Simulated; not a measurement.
## NaCl: equation of state with r2SCAN

NaCl:

```xyz
2
Lattice="3.5022 0.0000 0.0000 0.0000 3.5022 0.0000 0.0000 0.0000 3.5022" Properties=species:S:1:pos:R:3 pbc="T T T"
Cl    1.7511    1.7511    1.7511
Na    0.0000    0.0000    0.0000
```

Measurements of this composition are mostly on another form, of space group No. 225.

```json
{
 "Program": "unnamed code",
 "Task": "equation of state",
 "Functional": "r2SCAN",
 "Potentials or basis": "all-electron LAPW, scalar-relativistic",
 "Basis error allowed": "0.001 eV/atom",
 "k mesh": "8 × 8 × 8",
 "Occupations": "fermi-dirac, width 0.05 eV",
 "Spin": "no spin polarisation"
}
```

The equilibrium volume is 20.71 Å³/atom, the bulk modulus is 29 GPa and the pressure derivative of the bulk modulus is 4.7.

Energy against volume, from the lowest point:
| volume (Å³/atom) | energy (meV/atom) |
| --- | --- |
| 20.189 | 1.24 |
| 20.619 | 0.00 |
| 21.048 | 0.45 |
| 21.478 | 2.38 |
| 21.907 | 5.65 |
| 22.337 | 10.08 |
| 22.766 | 15.58 |

All runs of the series together: 35 s on 1 thread of Intel(R) Xeon(R) Processor @ 2.70GHz, on a shared host.
